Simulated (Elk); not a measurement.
# BaTe (Fm-3m): what TB-mBJ changes

```
CELL_PARAMETERS angstrom
0.00000 3.41000 3.41000
3.41000 0.00000 3.41000
3.41000 3.41000 0.00000
ATOMIC_POSITIONS crystal
Ba 0.00000 0.00000 0.00000
Te 0.50000 0.50000 0.50000
```

Level of theory, where no other is named: LDA, all-electron APW+lo in Elk 11.2.3 with local patches, scalar-relativistic. k mesh 6×6×6, Fermi-Dirac smearing of 0.027 eV, RKmax 7.5. Cell and positions are as listed in the database, not relaxed.

**Question.** The LDA gap on a 12×12×12 mesh is 1.313 eV. What does the TB-mBJ potential give (12×12×12 mesh)?

**Answer.** 2.068 eV with c = 1.207; the least direct gap is 2.374 eV.

**Question.** How do the optical peaks compare (independent particles; heights depend on the line widths given, and the highest peak can be another feature in each run)?

**Answer.** LDA:

```
Window top                 : 20 eV
Line width                 : 0.1905 eV
Further gaussian width     : 0.3 eV
Highest eps2 peak energy x : 5.113 eV
Highest eps2 peak height x : 8.411
```

TB-mBJ:

```json
{
  "Window top": "20 eV",
  "Line width": "0.1361 eV",
  "Further gaussian width": "0.3 eV",
  "Highest eps2 peak energy x": "5.514 eV",
  "Highest eps2 peak height x": "7.915",
  "Refractive index at 1 eV, x-polarised": "2.452"
}
```

**Question.** How do the band masses compare? Directions are Cartesian, branches that no parabola fits are left out, and branches are counted from each run's own edge, so equal numbers needn't be the same band.

**Answer.** LDA:

```json
{"Band gap": "1.313 eV"}
```

```tsv
side	k a (r.l.u.)	k b (r.l.u.)	k c (r.l.u.)	direction	number	level from edge (eV)	band mass (mₑ)
conduction	0.5	0.5	0	100	1	0	0.242
conduction	0.5	0.5	0	001	1	0	1.3
conduction	0.5	0.5	0	110	1	0	0.242
conduction	0.5	0.5	0	111	1	0	0.332
valence	0	0	0	100	3	0	-0.142
valence	0	0	0	100	2	0	-1.17
valence	0	0	0	100	1	0	-1.17
valence	0	0	0	110	3	0	-0.187
valence	0	0	0	110	2	0	-0.384
valence	0	0	0	110	1	0	-1.17
valence	0	0	0	111	3	0	-0.211
valence	0	0	0	111	2	0	-0.495
valence	0	0	0	111	1	0	-0.495
```

TB-mBJ:

```
Band gap : 2.068 eV
```

| side | k a (r.l.u.) | k b (r.l.u.) | k c (r.l.u.) | direction | number | level from edge (eV) | band mass (mₑ) |
| --- | --- | --- | --- | --- | --- | --- | --- |
| conduction | 0.5 | 0.5 | 0 | 100 | 1 | 0 | 0.298 |
| conduction | 0.5 | 0.5 | 0 | 001 | 1 | 0 | 1.38 |
| conduction | 0.5 | 0.5 | 0 | 110 | 1 | 0 | 0.297 |
| conduction | 0.5 | 0.5 | 0 | 111 | 1 | 0 | 0.403 |
| valence | 0 | 0 | 0 | 100 | 3 | 0 | -0.179 |
| valence | 0 | 0 | 0 | 100 | 2 | 0 | -1.53 |
| valence | 0 | 0 | 0 | 100 | 1 | 0 | -1.53 |
| valence | 0 | 0 | 0 | 110 | 3 | 0 | -0.254 |
| valence | 0 | 0 | 0 | 110 | 2 | 0 | -0.428 |
| valence | 0 | 0 | 0 | 110 | 1 | 0 | -1.52 |
| valence | 0 | 0 | 0 | 111 | 3 | 0 | -0.298 |
| valence | 0 | 0 | 0 | 111 | 2 | 0 | -0.563 |
| valence | 0 | 0 | 0 | 111 | 1 | 0 | -0.563 |

**Question.** On TB-mBJ bands, with local fields and a 8×8×8 mesh, what does TDDFT give with the bootstrap kernel?

**Answer.** 

| Item | Value |
| --- | --- |
| Window top | 20 eV |
| Line width | 0.1361 eV |
| Further gaussian width | 0.3 eV |
| Highest loss peak energy x | 10.56 eV |
| Highest loss peak height x | 1.22 |
| Highest eps2 peak energy x | 5.408 eV |
| Highest eps2 peak height x | 7.194 |
| Refractive index at 1 eV, x-polarised | 2.352 |

**Question.** How do the TB-mBJ gap and conduction levels move with ln V (eV, read on the k mesh of the ground-state run, against the valence maximum; volume scaled by ±3 % with shape and fractional positions held)?

**Answer.** 

| Item | Value |
| --- | --- |
| Gap slope | 2.607 eV |
| TB-mBJ c slope | -0.04743 |

```tsv
name	level slope (eV)
Gamma	0.99
L	-0.59
X	2.61
```

**Question.** And with spin-orbit coupling (8×8×8 mesh, c = 1.207)?

**Answer.** The gap on the mesh becomes 1.810 eV (second variation, which gives heavy p splittings somewhat low).

Caveats: no spin-orbit coupling on heavy atoms; TB-mBJ has no energy functional, levels alone carry meaning; semilocal gaps are low, and what follows the gap (onsets, screening, light masses) shifts with it; this read-out of Elk was held against a second program or published values on a few crystals only; spectra summed at the mesh points alone; TB-mBJ tends to narrow bands, so its masses often come out heavy; local fields cut at few waves; the program warns of few empty states or of its linearisation energies.

Run times: 11 timed runs behind this (inputs of 2 atoms) needed 8.5 s to 21 min of wall time each (median 21 s), on one thread of Arm Neoverse V1 or Intel Xeon Platinum 8375C (Ice Lake). Launch command: `OMP_NUM_THREADS=1 elk`. The hosts were shared, so the times are rough.
